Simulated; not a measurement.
**ZrIr: what changed settings do**

All trials start from this input:

```yaml
crystal:
  lattice:
    - [3.318, 0.0, 0.0]
    - [0.0, 3.318, 0.0]
    - [0.0, 0.0, 3.318]
  atoms:
    - { symbol: Zr, position: [0.5, 0.5, 0.5] }
    - { symbol: Ir, position: [0.0, 0.0, 0.0] }
basis:
  ecutwfc: 420
kpoints:
  mp_grid: { grid: [4, 4, 4] }
hamiltonian:
  xc: pbe
scf:
  occupations: { method: gaussian, width: 0.1 }
output:
  forces: true
  stress: true
  eigenvalues: true
```

Command:

```bash
dft run input.yaml --threads 1 --pin off --max-ram 1331MiB --backend cpu --events-out ev --progress --plain --runs-dir out
```

The run converges in 6 SCF iterations on 10 irreducible k-points: pressure -0.56 GPa, no gap.

The inputs are trials, many of them unsound on purpose. Their numbers show the effect of the settings and aren't properties of the material. Each trial's input is given as a difference from the reference's; energies are extrapolated to zero smearing where there is one, and pressure is positive in compression. Charged cells sit in a uniform background, and their pressures hang on that convention.

Problem. Trial 1:

```diff
 hamiltonian:
+  dispersion: d3bjatm
 scf:
+  algorithm: density_mixing
+  max_iter: 100
```

What happens?

Solution. The run converges in 6 SCF iterations on 10 irreducible k-points: pressure -5.03 GPa, no gap.

Problem. Trial 2 (one atom moved):

```diff
 crystal:
   atoms:
-    - { symbol: Zr, position: [0.5, 0.5, 0.5] }
+    - { symbol: Zr, position: [0.5, 0.5, 0.5150693189] }
 scf:
-  occupations: { method: gaussian, width: 0.1 }
+  occupations: { method: methfessel_paxton }
+  max_iter: 80
+  convergence: { dr2_threshold: "1e-8 eV" }
```

What does the program give?

Solution. The run converges in 7 SCF iterations on 18 irreducible k-points: energy 2.88 meV per atom above the reference, pressure -0.47 GPa, largest force 0.197 eV/Å, no gap. It warns that the SCF threshold is loose for the stress.

Problem. Trial 3 (origin moved):

```diff
 crystal:
   atoms:
-    - { symbol: Zr, position: [0.5, 0.5, 0.5] }
-    - { symbol: Ir, position: [0.0, 0.0, 0.0] }
+    - { symbol: Zr, position: [1.348, 0.511, 1.469], spin: -0.5 }
+    - { symbol: Ir, position: [0.848, 0.011, 0.969], spin: -0.5 }
 hamiltonian:
-  xc: pbe
+  xc: lda
 scf:
+  lower_state_search: "off"
+  n_extra_bands: 3
 output:
+  populations: true
+magnetization:
+  spin_polarized: true
```

What happens?

Solution. The run converges in 15 SCF iterations on 10 irreducible k-points: pressure -10.84 GPa, no gap, cell moment -0.17 μB. It warns that the bands leave little room for a larger moment.

Problem. Trial 4:

```diff
 scf:
-  occupations: { method: gaussian, width: 0.1 }
+  occupations: { method: tetrahedron }
+  mixing: { algorithm: anderson, ndim: 2 }
+  initial_density: { chi_scale: 0, normalization: atom }
+  max_iter: 80
```

What does the program give?

Solution. The run converges in 9 SCF iterations on 10 irreducible k-points: energy 24.3 meV per atom below the reference, pressure -1.10 GPa, no gap. It warns that the printed bands weren't solved further after the SCF; that forces and stress under tetrahedra may miss the energy's slope.

Problem. Trial 5 (one atom moved):

```diff
 crystal:
   atoms:
-    - { symbol: Ir, position: [0.0, 0.0, 0.0] }
+    - { symbol: Ir, position: [0.0, 0.0602772755, 0.0] }
+total_charge: 0.1
 basis:
-  ecutwfc: 420
+  ecutwfc: 210
+  xc_grid: 2
```

What does the program give?

Solution. The run converges in 7 SCF iterations on 18 irreducible k-points: pressure 9.84 GPa (with the neutralising background of the charged cell) (unreliable at so low a cutoff), largest force 1.071 eV/Å (unreliable too), no gap. It warns that the cutoff lies under the recommended one, 420 eV for these potentials.

Problem. Trial 6:

```diff
+total_charge: 0.5
 hamiltonian:
-  xc: pbe
+  xc: lda
 scf:
+  mixing: { algorithm: msr1, beta: 0.033, ndim: 6, preconditioner: ldos }
+  initial_density: { chi_scale: 0, normalization: atom }
+  max_iter: 98
```

What happens?

Solution. The run converges in 8 SCF iterations on 10 irreducible k-points: pressure -2.21 GPa (with the neutralising background of the charged cell), no gap.

Problem. Trial 7:

```diff
 kpoints:
-  mp_grid: { grid: [4, 4, 4] }
+  mp_grid: { kspacing: 0.89 }
```

What happens?

Solution. The run converges in 6 SCF iterations on 4 irreducible k-points: energy 102 meV per atom below the reference, pressure -5.34 GPa, no gap.

Problem. Trial 8:

```diff
 basis:
-  ecutwfc: 420
+  ecutwfc: 500
 hamiltonian:
-  xc: pbe
+  xc: r2scan
 scf:
+  n_extra_bands: 1
+  max_iter: 60
```

What happens?

Solution. The run converges in 8 SCF iterations on 10 irreducible k-points: pressure -2.92 GPa, no gap.

Problem. Trial 9 (volume scaled):

```diff
 crystal:
   lattice:
-    - [3.318, 0.0, 0.0]
-    - [0.0, 3.318, 0.0]
-    - [0.0, 0.0, 3.318]
+    - [3.4354532365, 0.0, 0.0]
+    - [0.0, 3.4354532365, 0.0]
+    - [0.0, 0.0, 3.4354532365]
 basis:
-  ecutwfc: 420
+  ecutwfc: 160
 kpoints:
-  mp_grid: { grid: [4, 4, 4] }
+  mp_grid: { grid: [2, 2, 2] }
 hamiltonian:
-  xc: pbe
+  xc: pbesol
 scf:
-  occupations: { method: gaussian, width: 0.1 }
+  occupations: { method: fermi_dirac, width: "300 K" }
```

What does the program give?

Solution. The run converges in 10 SCF iterations on 4 irreducible k-points: pressure -26.63 GPa (unreliable at so low a cutoff), no gap. It warns that the cutoff lies under the recommended one, 420 eV for these potentials.

Wall times with 2 atoms in the input: PBEsol single point, 2.9 s; PBE single point (5 runs), 1.8 to 3.9 s each; PBE+D3(BJ)+ATM single point, 4.2 s; LDA single point (2 runs), 3.5 to 7.1 s each; r2SCAN single point, 5.8 s. They ran on one thread (processor not recorded). The times give a sense of scale, and aren't a controlled comparison. The program was a development build.
